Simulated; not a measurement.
Single points with r2SCAN, PAW, spin-restricted, at the geometries given.

Task: Which of them gave these results: no gap, pressure 3.1 GPa, largest force 0.00 eV/Å, largest positive Bader charge +1.32 e?
A.
CdCu2GeSe4 (500 eV, 5×5×5 mesh on the cell that ran, as a rule the primitive one, methfessel-paxton 0.0112 eV)
Space group I-42m (No. 121). a = 5.733 Å, b = 5.733 Å, c = 11.024 Å, α = 90.00°, β = 90.00°, γ = 90.00°
```tsv
atom	site	symmetry	x	y	z
Ge	2b	-42m	0.5000	0.5000	0.0000
Cu	4d	-4..	0.0000	0.5000	0.7500
Se	8i	..m	0.7705	0.7705	0.6337
Cd	2a	-42m	0.0000	0.0000	0.0000
```
B.
Cu2WS4 (500 eV, 7×7×7 mesh on the cell that ran, as a rule the primitive one, fermi-dirac 0.0817 eV)
```cif
data_structure
_symmetry_space_group_name_H-M 'I-42m'
_symmetry_Int_Tables_number 121
_cell_length_a 5.5215
_cell_length_b 5.5215
_cell_length_c 10.2114
_cell_angle_alpha 90.000
_cell_angle_beta 90.000
_cell_angle_gamma 90.000
_cell_volume 311.31
loop_
_atom_site_label
_atom_site_type_symbol
_atom_site_symmetry_multiplicity
_atom_site_Wyckoff_symbol
_atom_site_fract_x
_atom_site_fract_y
_atom_site_fract_z
_atom_site_occupancy
W1 W 2 a 0.00000 0.00000 0.00000 1
Cu1 Cu 4 c 0.50000 0.00000 0.00000 1
S1 S 8 i 0.23810 0.23810 0.11890 1
```
C.
LaHg (500 eV, 9×9×9 mesh on the cell that ran, as a rule the primitive one, fermi-dirac 0.1 eV)
Space group Pm-3m (No. 221). a = 3.837 Å, b = 3.837 Å, c = 3.837 Å, α = 90.00°, β = 90.00°, γ = 90.00°
```tsv
atom	site	symmetry	x	y	z
La	1a	m-3m	0.0000	0.0000	0.0000
Hg	1b	m-3m	0.5000	0.5000	0.5000
```

Result: C. The others gave Cu2WS4: gap 1.45 eV, 0.7 GPa; CdCu2GeSe4: gap 0.28 eV, 1.5 GPa.

Origins: Cu2WS4, a database entry at a rescaled volume; LaHg, a known structure type with other elements, at an estimated volume; CdCu2GeSe4, a database entry at a rescaled volume. Caveats for one or more cells: no spin-orbit coupling, which can shift this gap by tenths of an eV; many states at the Fermi level without spin polarisation, so a magnetic state may lie lower.

Cost: 3 timed runs behind this (inputs of 2 to 8 atoms) needed 19 s to 3.9 min of wall time each, on one thread (processor not recorded). The program was a development build.
